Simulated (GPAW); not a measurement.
Runs of GPAW 26.7.0 on SnS2 (Berndtite-2T). It takes space group P-3m1 (No. 164, trigonal). The conventional cell has a = 3.639 Å, b = 3.639 Å, c = 5.868 Å, α = 90.00°, β = 90.00°, γ = 120.00°. Around Sn (site symmetry -3m) lie 6 S at 2.56 Å. Around S (site symmetry 3m) lie 3 Sn at 2.56 Å. 

| task | level | potentials or basis | cell | k mesh | cutoff (eV) | smearing | eigensolver | maxiter | optimizer | fmax | max steps | grid spacing | other keys | mesh quality | gap on the mesh (eV) | pressure (GPa) | largest force (eV/Å) |
| --- | --- | --- | --- | --- | --- | --- | --- | --- | --- | --- | --- | --- | --- | --- | --- | --- | --- |
| relaxation of cell and atoms | BLYP+D3 | PAW data sets generated in the run's folder for this functional, pw | relaxed | 6 × 6 × 3 | 600 | fermi-dirac 0.05 eV | davidson | 150 | BFGS | 0.01 eV/Å | 100 | - | - | not flagged | 1.16 | 0.0 | - |
| phonons | revPBE+D3 | the program's PAW data sets (release 1.2.1) made for this functional, lcao:dzp | atoms relaxed | 8 × 8 × 5 | - | fermi-dirac 0.05 eV | - | 100 | - | - | - | 0.16 Å | several, not listed | not flagged | (b) | - | - |
| eps q | BLYP | PAW data sets generated in the run's folder for this functional, pw | as given | 7 × 7 × 4 | 400 | fermi-dirac 0.001 eV | - | 150 | - | - | - | - | - | not flagged | 1.44 | - | - |
| Born charges | vdW-DF-cx | GPAW PAW data sets (gpaw-data 1.2.1), pw | atoms relaxed | 4 × 4 × 3 | 510 | fermi-dirac 0.01 eV | - | 150 | - | - | - | - | - | coarse | 1.35 | - | - |
| optical spectrum | BLYP | PAW data sets generated in the run's folder for this functional, pw | as given | 7 × 7 × 4 | 400 | fermi-dirac 0.001 eV | - | 150 | - | - | - | - | - | not flagged | 1.44 | - | - |
| single point | LDA | the program's PAW data sets (release 1.2.1) made for this functional, pw | as given | 7 × 7 × 4 | 450 | fermi-dirac 0.01 eV | - | 150 | - | - | - | - | - | not flagged | 1.28 | -1.8 | (c) |
| electron localisation function | vdW-DF-cx | GPAW PAW data sets (gpaw-data 1.2.1), pw | as given | 4 × 4 × 3 | 510 | fermi-dirac 0.01 eV | - | 150 | - | - | - | - | - | coarse | (a) | - | 0.27 |
| energy-loss spectrum | BLYP | PAW data sets generated in the run's folder for this functional, pw | as given | 7 × 7 × 4 | 400 | fermi-dirac 0.05 eV | - | 100 | - | - | - | - | several, not listed | coarse | 1.44 | - | - |

Alike in all rows: no spin polarisation.

**Question.** Estimate the missing entries.

**Answer.** (a) 1.39; (b) 1.38; (c) 0.04.

Caveats: some runs use coarse meshes; spin-orbit coupling is left out, which moves the levels of the heavy elements; an odd mesh through Γ misses points on the zone boundary, where band edges often lie; this functional lacks dispersion, which binds the layers, so the pressure and a relaxed spacing across them are unreliable (some runs); the LO-TO splitting is left out (some runs); the cutoff is short for stress and forces, so pressures can be off by a GPa or more (some runs); the PAW data sets were made with another functional, which shifts forces and pressure a little (some runs); the real-space grid changes only in steps as the cell moves (some runs).

A k mesh can miss the band edges, and the runs leave out spin-orbit coupling on Sn.

Runs at the PBE level aren't shown here.

Cost: 8 timed runs behind this took 8.7 s to 38 min of wall time each (median 2.1 min), on one thread of Arm Neoverse V1 or Arm Neoverse V2. Among them: LDA single point (3 atoms), 19 s; BLYP+D3 cell relaxation (3 atoms), 94 s; revPBE+D3 phonon run, 38 min. This isn't a like-for-like benchmark. The hosts were shared with other jobs, which can slow a run.
